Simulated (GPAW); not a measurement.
# PbO (Litharge) (P4/nmm) in GPAW: notebook

The runs below take PbO (Litharge) through band structure, equation of state, with PBEsol.

Program: GPAW 26.7.0. These are calculated values, not measurements. Logs are shortened: lines on timing, memory, paths and dates and some standing lists are left out, and cuts for length are marked. The log counts tension as positive stress, the text compression.

## Step 1: The crystal as given

It takes space group P4/nmm (No. 129, tetragonal). Conventional cell: a = 3.990 Å, b = 3.990 Å, c = 5.010 Å, α = 90.00°, β = 90.00°, γ = 90.00°. Around Pb (site symmetry 4mm) lie 4 O at 2.33 Å. O (site symmetry -4m2) is surrounded by 4 Pb at 2.33 Å.

## Step 2: Band structure, PBEsol

The input, run.py:

```python
from ase import Atoms
from ase.dft.bandgap import bandgap
from ase.io import write
from ase.units import GPa
from gpaw import GPAW, PW, setup_paths

setup_paths.insert(0, '.')

atoms = Atoms(['Pb', 'Pb', 'O', 'O'],
              cell=[[3.99, 0.0, 0.0],
                    [0.0, 3.99, 0.0],
                    [0.0, 0.0, 5.01]],
              scaled_positions=[[0.5, 0.0, 0.76],
                                [0.0, 0.5, 0.24],
                                [0.5, 0.5, 0.0],
                                [0.0, 0.0, 0.0]],
              pbc=True)

calc = GPAW(mode=PW(800),
            xc='PBEsol',
            kpts={'size': (5, 5, 4), 'gamma': True},
            occupations={'name': 'fermi-dirac', 'width': 0.05},
            nbands=33,
            convergence={'density': 1e-05, 'energy': 1e-05},
            maxiter=150,
            txt='gpaw.txt')
atoms.calc = calc
energy = atoms.get_potential_energy()
forces = atoms.get_forces()
stress = atoms.get_stress()
calc.write('gs.gpw')
write('result.traj', atoms)
print(f'Energy: {energy:.6f} eV')
print('Forces (eV/A):')
print(forces.round(4))
print('Stress (GPa):', (stress / GPa).round(3))
print('Fermi level:', round(calc.get_fermi_level(), 4), 'eV')
print(f'Gap: {bandgap(calc)[0]:.4f} eV, direct: {bandgap(calc, direct=True)[0]:.4f} eV')

path = atoms.cell.bandpath('GXMGZRAZ,XR,MA', npoints=80, eps=1e-4)
bs_calc = calc.fixed_density(kpts=path, symmetry='off', nbands=50,
                             convergence={'bands': 'CBM+6.0', 'eigenstates': 1e-6}, txt='bands.txt')
bs = bs_calc.band_structure()
bs.write('bs.json')
print(f'Gap on the path: {bandgap(bs_calc)[0]:.4f} eV')
```

Potentials or basis: PAW data sets generated in the run's folder for this functional, pw.

Started as:

```bash
> gpaw-setup -f PBEsol O Pb
> OMP_NUM_THREADS=1 python run.py
```

gpaw.txt:

```text
__  _  _
 | _ |_)|_||  |
 |__||  | ||/\| - 26.7.0

Input parameters:
  mode=PW(ecut=800.0),
  convergence={'density': 1e-05, 'energy': 1e-05},
  kpts=MonkhorstPack(size=(5, 5, 4), gamma=True),
  maxiter=150,
  nbands=33,
  occupations=Occupations(name='fermi-dirac', width=0.05),
  xc=XC(name='PBEsol')

Diagonalizing LCAO Hamiltonian
Converting LCAO to pw mode
   .---------.
  /|         |
 * |         |
 | |  Pb     |
 | |         |
 | |         |
 |Pb---------.
 |/    O    /
 O---------*

Atoms  # Å, Bohr magnetons
|   | symbol |        x |        y |        z |    initial magnetic moments |
|---|--------|----------|----------|----------|-----------------------------|
| 0 |     Pb | 1.995000 | 0.000000 | 3.807600 | ( 0.0000,  0.0000,  0.0000) |
| 1 |     Pb | 0.000000 | 1.995000 | 1.202400 | ( 0.0000,  0.0000,  0.0000) |
| 2 |      O | 1.995000 | 1.995000 | 0.000000 | ( 0.0000,  0.0000,  0.0000) |
| 3 |      O | 0.000000 | 0.000000 | 0.000000 | ( 0.0000,  0.0000,  0.0000) |

Unit cell  # Å
| periodic |        x |        y |        z |  lengths |    angles |
|----------|----------|----------|----------|----------|-----------|
|      yes | 3.990000 | 0.000000 | 0.000000 | 3.990000 | 90.000000 |
|      yes | 0.000000 | 3.990000 | 0.000000 | 3.990000 | 90.000000 |
|      yes | 0.000000 | 0.000000 | 5.010000 | 5.010000 | 90.000000 |

Number of symmetries: 8
Symmetry operations  # r_c * U_cc + t_c -> r_c
|   | kind |            matrix            |
|---|------|------------------------------|
| 0 |  E   |  1, 0, 0,  0, 1, 0,  0, 0, 1 |
| 1 |  σ   |  1, 0, 0,  0,-1, 0,  0, 0, 1 |
| 2 |  C2  |  0, 1, 0,  1, 0, 0,  0, 0,-1 |
| 3 |  S4  |  0, 1, 0, -1, 0, 0,  0, 0,-1 |
| 4 |  S4  |  0,-1, 0,  1, 0, 0,  0, 0,-1 |
| 5 |  C2  |  0,-1, 0, -1, 0, 0,  0, 0,-1 |
| 6 |  σ   | -1, 0, 0,  0, 1, 0,  0, 0, 1 |
| 7 |  C2  | -1, 0, 0,  0,-1, 0,  0, 0, 1 |

BZ-sampling:
  Number of BZ points: 100
  Number of IBZ points: 18

  Monkhorst-Pack size: [5, 5, 4]
  Monkhorst-Pack shift: [0.0, 0.0, 0.125]

K-points  # in reciprocal-cell coordinates
|     |                                coordinates |     weight |
|-----|--------------------------------------------|------------|
|   0 | (  0.00000000,   0.00000000,   0.00000000) | 0.01000000 |
|   1 | (  0.00000000,   0.00000000,   0.25000000) | 0.02000000 |
|   2 | (  0.00000000,   0.00000000,   0.50000000) | 0.01000000 |
|   3 | (  0.20000000,   0.00000000,   0.00000000) | 0.04000000 |
|   4 | (  0.20000000,   0.00000000,   0.25000000) | 0.08000000 |
|   5 | (  0.20000000,   0.00000000,   0.50000000) | 0.04000000 |
|   6 | (  0.20000000,   0.20000000,   0.00000000) | 0.04000000 |
|   7 | (  0.20000000,   0.20000000,   0.25000000) | 0.08000000 |
|   8 | (  0.20000000,   0.20000000,   0.50000000) | 0.04000000 |
|   9 | (  0.40000000,   0.00000000,   0.00000000) | 0.04000000 |
| ... |                                            |            |
|  17 | (  0.40000000,   0.40000000,   0.50000000) | 0.04000000 |

Plane wave coefficients: 4111
Cutoff: 800.0 eV

Spin-components: 1 (collinear spins)
Bands:           33
Projectors:      22
Spin-degeneracy: 2
Datatype:        complex128

Parallelization:
  kpt:    1
  domain: 1
  band:   1

Density:
  Valence electrons: 40.0
  Components: 1
  Grid points: [27 27 35]
  Charge: 0.0  # |e|

Potential:
  Grid points: [27 27 35]

species:
  Pb:
    name:    Lead
    Z:       82.0
    valence: 14
    core:    68
    charge:  0.0  # [|e|]
    compensation charges:
      type: gauss
      rc: 0.38  # [Å]
      lmax: 2
    cutoffs:
      filter: 2.36  # [Å]
      core: 2.43  # [Å]
    projectors
    | kind |    occ | energy [eV] | rcut [Å] |
    |------|--------|-------------|----------|
    |   6s |  2.000 |     -12.024 |    1.259 |
    |   6p |  2.000 |      -3.525 |    1.275 |
    |   5d | 10.000 |     -21.194 |    1.217 |
    |    s |        |      15.187 |    1.259 |
    |    p |        |      23.686 |    1.275 |
    |    d |        |       6.017 |    1.217 |

    Using partial waves for Pb as LCAO basis

  O:
    name:    Oxygen
    Z:       8.0
    valence: 6
    core:    2
    charge:  0.0  # [|e|]
    compensation charges:
      type: gauss
      rc: 0.21  # [Å]
      lmax: 2
    cutoffs:
      filter: 1.17  # [Å]
      core: 0.83  # [Å]
    projectors
    | kind |    occ | energy [eV] | rcut [Å] |
    |------|--------|-------------|----------|
    |   2s |  2.000 |     -23.808 |    0.688 |
    |   2p |  4.000 |      -8.972 |    0.598 |
    |    s |        |       3.404 |    0.688 |
    |    p |        |      18.239 |    0.598 |
    |    d |        |       0.000 |    0.619 |

    Using partial waves for O as LCAO basis

Reference energy: -1138313.922394  # eV

eigensolver:
  PPCG
  Converge bands: occupied
  niter=2

density mixing:
  MSR1-Mixer
  Pratt-step length: 0.05
  Maximum mixing coefficient: 0.75
  Old densities: 10
  SVD Regularization: 0.005
  Good broyden scale: 1.0
  Trust region scale: 1.0
  Backstep threshold: 4.0
  History deletion threshold: 6.0
  Fourier metric: weight=20.0, sigma=0.015

occupation numbers:
  Fermi-Dirac:
    width: 0.0500  # eV

poisson solver:
  ecut: 6400.0  # eV

xc functional:
  name: PBEsol with 2 nearest neighbor stencil

convergence criteria:
[... 6 lines left out ...]
|iter     | |      energy | eigst |  dens |
|---------|-|-------------|-------|-------|
|iter:   1| |  -27.656757 | +0.15 |       |
|iter:   2| |  -26.365409 | -1.21 | -0.98 |
|iter:   3| |  -23.880970 | -0.74 | -1.05 |
|iter:   4| |  -23.844986 | -2.74 | -1.52 |
|iter:   5| |  -23.833934 | -2.75 | -1.73 |
|iter:   6| |  -23.833976 | -3.80 | -2.56 |
|iter:   7| |  -23.834085c| -5.04 | -3.02 |
|iter:   8| |  -23.834084c| -5.49 | -3.65 |
|iter:   9| |  -23.834078c| -6.41 | -3.93 |
|iter:  10| |  -23.834078c| -7.64c| -4.46 |
|iter:  11| |  -23.834078c| -7.73c| -4.71 |
|iter:  12| |  -23.834078c| -8.11c| -5.50c|

Converged in 12 steps
Energy contributions relative to reference atoms: (reference = -1138313.922394)

Energy contributions:
  Kinetic:          37.754266
  Coulomb:         -37.747069
  Zero:              0.159147
  External:          0.000000
  Xc:              -24.000422
  Entropy:          -0.000000
  Spinorbit:         0.000000
  ----------------------------
  Free energy:     -23.834078
  Extrapolated:    -23.834078

dipole moment: (-27.970714, -27.970714, -28.171017)  # |e|*Ang

Fermi level: 6.203
Eigenvalues  # (at kpt = [0.000, 0.000, 0.000])
| band index |      eig [eV] | occ [0-2] |
|------------|---------------|-----------|
|          0 |       -12.758 |     2.000 |
|        ... |               |           |
|         12 |        -1.677 |     2.000 |
|         13 |        -1.250 |     2.000 |
|         14 |         1.203 |     2.000 |
|         15 |         1.203 |     2.000 |
|         16 |         3.761 |     2.000 |
|         17 |         3.831 |     2.000 |
[... 8 lines left out ...]
|         26 |        12.821 |     0.000 |
|         27 |        13.380 |     0.000 |
|        ... |               |           |
|         32 |        21.442 |     0.000 |

Gap: 1.545 eV
Transition (v -> c):
  (s=0, k=0, n=19, [0.00, 0.00, 0.00]) -> (s=0, k=15, n=20, [0.40, 0.40, 0.00])
Direct/indirect transitions are different
Direct gap: 2.331 eV
Transition at: (s=0, k=0, n=19, [0.00, 0.00, 0.00])

Forces  # eV/Ang
|        x |       y |        z |
|----------|---------|----------|
|  0.00000 | 0.00000 |  0.39591 |  # Pb   0
|  0.00000 | 0.00000 | -0.39591 |  # Pb   1
|  0.00000 | 0.00000 |  0.00000 |  # O    2
| -0.00000 | 0.00000 |  0.00000 |  # O    3

Stress tensor  # eV/Ang^3
|        x |        y |        z |
|----------|----------|----------|
| 0.009915 | 0.000000 | 0.000000 |
| 0.000000 | 0.009915 | 0.000000 |
| 0.000000 | 0.000000 | 0.009992 |

# Writing to gs.gpw (mode='')
```

Wall time 3.5 min (1 thread of Arm Neoverse V2, shared host); peak memory 0.6 GiB.

Results:

```
Free energy             : -23.8341 eV
Pressure                : -1.6 GPa
Largest force           : 0.396 eV/Å
Band gap along the path : 1.06 eV, indirect (least direct gap 2.07 eV)
```

Forces on the atoms (eV/Å):
```
Pb   0.000  0.000  0.396
Pb   0.000  0.000 -0.396
O    0.000  0.000  0.000
O    0.000  0.000  0.000
```

Levels at the corners of the path, in eV from the valence-band top:
```tsv
point	band 18	band 19	band 20	band 21	band 22	band 23
Γ	-1.63	-1.63	-0.01	2.32	5.45	5.49
X	-2.98	-1.68	-1.68	3.32	3.32	6.52
M	-1.67	-1.01	-1.01	1.06	1.06	5.16
Γ	-1.63	-1.63	-0.01	2.32	5.45	5.49
Z	-1.66	-1.66	-0.97	1.92	3.85	3.85
R	-2.95	-0.99	-0.99	3.01	3.01	6.17
A	-2.27	-1.01	-1.01	3.35	3.35	4.65
Z	-1.66	-1.66	-0.97	1.92	3.85	3.85
X	-2.98	-1.68	-1.68	3.32	3.32	6.52
R	-2.95	-0.99	-0.99	3.01	3.01	6.17
M	-1.67	-1.01	-1.01	1.06	1.06	5.16
A	-2.27	-1.01	-1.01	3.35	3.35	4.65
```

Caveat: spin-orbit coupling is left out, which moves the levels of the heavy elements.

## Step 3: Equation of state, PBEsol

The input, run.py:

```python
from ase import Atoms
from ase.eos import EquationOfState
from ase.io import Trajectory
from ase.units import GPa
from gpaw import GPAW, PW, setup_paths

setup_paths.insert(0, '.')

atoms = Atoms(['Pb', 'Pb', 'O', 'O'],
              cell=[[3.99, 0.0, 0.0],
                    [0.0, 3.99, 0.0],
                    [0.0, 0.0, 5.01]],
              scaled_positions=[[0.5, 0.0, 0.76],
                                [0.0, 0.5, 0.24],
                                [0.5, 0.5, 0.0],
                                [0.0, 0.0, 0.0]],
              pbc=True)

traj = Trajectory('eos.traj', 'w')
volumes, energies = [], []
for x in [0.94, 0.96, 0.98, 1.0, 1.02, 1.04, 1.06]:
    a = atoms.copy()
    a.set_cell(atoms.cell * x**(1 / 3), scale_atoms=True)
    calc = GPAW(mode=PW(800),
                xc='PBEsol',
                kpts={'size': (5, 5, 4), 'gamma': True},
                occupations={'name': 'fermi-dirac', 'width': 0.05},
                nbands=33,
                convergence={'density': 1e-05, 'energy': 1e-05},
                maxiter=150,
                txt=f'eos-{x:.2f}.txt')
    a.calc = calc
    energies.append(a.get_potential_energy(force_consistent=True))
    volumes.append(a.get_volume())
    p = -a.get_stress()[:3].mean() / GPa
    calc.write(f'eos-{x:.2f}.gpw')
    traj.write(a)
    print(f'{x:.2f} {volumes[-1]:10.4f} A^3 {energies[-1]:14.6f} eV {p:9.3f} GPa', flush=True)

v0, e0, B = EquationOfState(volumes, energies, eos='birchmurnaghan').fit()
print(f'V0 = {v0:.4f} A^3, E0 = {e0:.6f} eV, B0 = {B / GPa:.2f} GPa')
```

Potentials or basis: PAW data sets generated in the run's folder for this functional, pw.

Started as:

```bash
> gpaw-setup -f PBEsol O Pb
> OMP_NUM_THREADS=1 python run.py
```

Wall time 5.5 min (1 thread of Arm Neoverse V2, shared host); peak memory 0.51 GiB.

The run converged. Its results:

- Equilibrium volume: 19.57 Å³/atom
- Bulk modulus at fixed shape and positions: 85 GPa
- Pressure derivative of the bulk modulus: 4.6

Energy against volume, from the lowest point:
```tsv
volume (Å³/atom)	energy (meV/atom)
18.744	10.06
19.142	2.59
19.541	0.00
19.940	1.77
20.339	7.41
20.738	16.53
21.136	28.75
```

Caveat: the cell was scaled at fixed shape and fractional positions, which overstates the stiffness of a crystal with free parameters, most of all of layers and chains. The run has no spin-orbit coupling, so splittings on Pb are missing.
